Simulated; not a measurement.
**SeOF2 — quadrupolar parameters**

The cell is a Materials Project structure (computed, not necessarily an observed phase), atoms as given.

```yaml
crystal:
  lattice:
    - [5.50715, 0.00000, 0.00000]
    - [0.00000, 7.55281, 0.00000]
    - [0.00000, 0.00000, 6.08237]
  atoms:
    - { symbol: Se, position: [0.46091, 0.81526, 0.75478] }
    - { symbol: Se, position: [0.53909, 0.18474, 0.25478] }
    - { symbol: Se, position: [0.03909, 0.81526, 0.25478] }
    - { symbol: Se, position: [0.96091, 0.18474, 0.75478] }
    - { symbol: O, position: [0.25977, 0.90853, 0.38862] }
    - { symbol: O, position: [0.24023, 0.90853, 0.88862] }
    - { symbol: O, position: [0.75977, 0.09147, 0.38862] }
    - { symbol: O, position: [0.74023, 0.09147, 0.88862] }
    - { symbol: F, position: [0.12401, 0.27482, 0.97767] }
    - { symbol: F, position: [0.62401, 0.72518, 0.97767] }
    - { symbol: F, position: [0.87599, 0.72518, 0.47767] }
    - { symbol: F, position: [0.37599, 0.27482, 0.47767] }
    - { symbol: F, position: [0.83607, 0.39118, 0.69693] }
    - { symbol: F, position: [0.16393, 0.60882, 0.19693] }
    - { symbol: F, position: [0.66393, 0.39118, 0.19693] }
    - { symbol: F, position: [0.33607, 0.60882, 0.69693] }
```

Sites (sets of like atoms) are named by element and the number of their first atom in this list.

Level of theory: DFT, PBE, plane waves and PAW, scalar-relativistic, 420 eV cutoff, Γ-centred 5×3×4 k-points, Fermi–Dirac smearing 0.02 eV.

C_Q = eQV_zz/h, which is 24.18 MHz for Q = 1 b and V_zz = 10²¹ V/m²; η = (V_xx − V_yy)/V_zz.

¹⁷O: I = 5/2, Q = -25.58 mb. Q values from Pyykkö, Mol. Phys. 116, 1328 (2018).

Q: Give the quadrupolar parameters of the distinct sites.

A: 

```
site  atoms (order as listed)                        first shell  V_xx, V_yy, V_zz (10²¹ V/m²)     η  C_Q (MHz)
  Se               1, 2, 3, 4  1 O at 1.62 Å, 2 F at 1.74–1.76 Å            15.59, 26.1, -41.7  0.25          –
   O               5, 6, 7, 8                     1 Se at 1.62 Å           -5.31, -6.83, 12.14  0.13      -7.51
  F9            9, 10, 11, 12                     1 Se at 1.76 Å           -9.66, -10.39, 20.0  0.04          –
 F13           13, 14, 15, 16                     1 Se at 1.74 Å           -9.93, -10.88, 20.8  0.05          –
```

At O, F9 and F13 V_zz points along its bond to Se (within 1°) in each case.

Se, F have no stable isotope with a ground-state quadrupole moment in the table, so no C_Q is given.

The largest force is 0.5 eV/Å, so the atoms aren't at the calculated equilibrium and relaxing them would move these values.

Hardware: 1 thread of Intel Xeon Platinum 8488C (Sapphire Rapids) (x86_64; 2 cores open to the job, memory cap 2.5 GiB, no GPU), a shared host with a load of 0.2 a core. Wall time 34 s, CPU time 34 s, peak memory 0.68 GiB.
